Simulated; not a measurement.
The system is CrAgS2.

```
Ag Cr S
1.0
     1.74870    1.00961    6.82700
    -1.74870    1.00961    6.82700
     0.00000   -2.01922    6.82700
Ag Cr S
1 1 2
Direct
  0.84400 0.84400 0.84400
  0.00000 0.00000 0.00000
  0.26590 0.26590 0.26590
  0.72870 0.72870 0.72870
```

Base run:

* Program: an electronic-structure code
* Functional: LDA
* Potentials or basis: built-in PAW
* Cutoff: 420 eV (not typed: the program's choice for these potentials)
* k mesh: 9 × 9 × 9
* Occupations: fermi-dirac, width 0.05 eV
* Spin: collinear spin, ferromagnetic start
* Starting moments: [0.0, 3.0, 0.0, 0.0] μB

Its results: band gap on the k mesh 0.43 eV, indirect (least direct gap 0.65 eV); net moment 3.00 μB per cell; site moments Ag +0.01; Cr +2.63; S -0.01, -0.05 μB.

Task: The run is repeated on the same cell with these changes: functional from LDA to PBE; occupations from fermi-dirac, width 0.05 eV to gaussian, width 0.01 eV. What comes out?

Result: Band gap on the k mesh 0.75 eV, indirect (least direct gap 0.90 eV); net moment 3.00 μB per cell; site moments Ag +0.01; Cr +2.66; S -0.02, -0.06 μB.

Caveats: a cell with one magnetic atom can't hold antiferromagnetic order, which such compounds often take; odd divisions of the mesh miss points on the zone boundary, where band edges often lie, so the gap on the mesh can be too wide (some runs).

A k mesh can miss the band edges.

Timing: of two timed runs behind this (inputs of 4 atoms), the shorter needed 96 s of wall time and the longer 15 min, on 2 threads of Intel Xeon at 2.5 GHz (Skylake/Cascade Lake). For example: LDA band structure, 96 s. Launch command: `dft run input.yaml --threads 2 --pin off --max-ram 5120MiB --backend cpu --events-out ev --progress --plain --runs-dir out`. The hosts were shared, and the program was a development build.
